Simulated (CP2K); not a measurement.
**NbPd2 under changes of volume**

One of the cells (15.734 Å³/atom); the others are scaled copies at fixed shape and fractional positions:

```
CELL_PARAMETERS angstrom
4.86949 0.00000 0.00000
2.44641 4.21034 0.00000
-3.27181 -2.77613 2.30223
ATOMIC_POSITIONS crystal
Pd 0.33342 0.33342 0.00000
Pd 0.66658 0.66658 0.00000
Nb 0.00000 0.00000 0.00000
```

The cell comes from a database or a generator and needn't be the stable form of this composition.

* Program: CP2K 2026.2
* Functional: PBEsol
* Potentials or basis: POTENTIAL_UZH Pd GTH-PBE-q18, Nb GTH-PBE-q13; TZVP-MOLOPT-PBE-GTH basis
* Density cutoff: 6803 eV
* k mesh: 11 × 11 × 11
* Occupations: fermi-dirac, width 0.05 eV
* Spin: no spin polarisation

| volume (Å³/atom) | energy over the lowest point (meV/atom) | pressure (GPa) | largest force (eV/Å) |
| --- | --- | --- | --- |
| 14.790 | ? | ? | ? |
| 15.104 | 4.62 | 4.8 | 0.019 |
| 15.419 | 0.00 | 0.0 | 0.037 |
| 15.734 | 4.28 | -4.2 | 0.054 |
| 16.048 | 16.46 | -8.0 | 0.070 |
| 16.363 | 35.64 | -11.4 | 0.086 |
| 16.678 | 61.02 | -14.4 | 0.101 |

Q: What does the run at 14.790 Å³/atom give?

A: Energy over the lowest point 19.27 meV/atom; pressure 10.3 GPa; largest force 0.001 eV/Å.

Worked out: A Birch-Murnaghan fit of order 3 (a polynomial in V^(-2/3)) to the other rows has its minimum at 15.42 Å³/atom with B0 = V·E''(V) = 222 GPa and B' = 5.0 at fixed shape and positions, which overstates the stiffness. It gives 19.28 meV/atom at 14.790 Å³/atom, against the run's 19.27, and -dE/dV = 10.3 GPa, against 10.3.

Energies are extrapolated to zero smearing.

Caveats: the potentials were made for another functional, which shifts forces and pressure; the basis of atomic orbitals isn't converged, which shifts pressures, moduli and gaps.

Run times: 7 timed runs behind this (PBEsol single point; inputs of 3 atoms) took 4.7 to 6.5 min of wall time each (median 5.2 min), on one thread of Arm Neoverse V1. Launch command: `OMP_NUM_THREADS=1 cp2k.psmp -i nbpd2_eos.inp -o nbpd2_eos.out`. The hosts were shared, so the times are rough.
